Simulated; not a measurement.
**All-electron card of LiPd**

```yaml
crystal:
  lattice:
    - [2.76700, 0.00000, 0.00000]
    - [-1.38350, 2.39629, 0.00000]
    - [0.00000, 0.00000, 4.14900]
  atoms:
    - { symbol: Li, position: [0.66667, 0.33333, 0.00000] }
    - { symbol: Pd, position: [0.00000, 0.00000, 0.50000] }
```

Atoms are numbered in the order listed.

The cell is COD entry 1540314, as deposited and not checked against the literature; nothing was relaxed.

Spin polarisation is left out, and whether a magnetic state lies lower isn't shown here.

Methods: DFT, PBEsol, all-electron LAPW, scalar-relativistic; DFT, PBEsol, PAW with the program's default frozen-core files, scalar-relativistic.

For LAPW: a Γ-centred 14×14×8 k mesh, Fermi–Dirac smearing of 0.05 eV, basis error target 0.25 meV/atom, no spin polarisation. PAW takes a cutoff of 420 eV at this cell (files made with PBE, cores remade for this functional). The runs share mesh, smearing and spin set-up. Values come from LAPW unless marked.

| Quantity | Value |
| --- | --- |
| Pressure at this cell | -1.92 GPa |
| Band gap | none: with an odd electron count and no spin polarisation the bands can't all be full, a metal in this set-up (spin order or a larger cell could open a gap) |
| Stress xx, yy, zz (compression positive) | -2.52, -2.52, -0.72 GPa |
| Density of states at the Fermi level (0.2 eV bin) | 0.55 states/eV per cell |
| Löwdin charges (with 0.49 e of the cell spilling out of the atomic basis, so their sizes and signs hang on that basis) | Li1 0.07, Pd2 0.43 e |
| Bader charges (from the PAW run) | Li1 +0.83, Pd2 -0.83 e |
| Volume per atom | 92.8 bohr³ |

Time and hardware: of two timed runs behind this (inputs of 2 atoms), the shorter took 17 s of wall time and the longer 53 s, on one thread of Arm Neoverse V1. Launch command: `dft run input.yaml --threads 1 --pin off --max-ram 3072MiB --backend cpu --events-out ev --progress --plain --runs-dir out`. The hosts were shared with other jobs. The program was a development build.
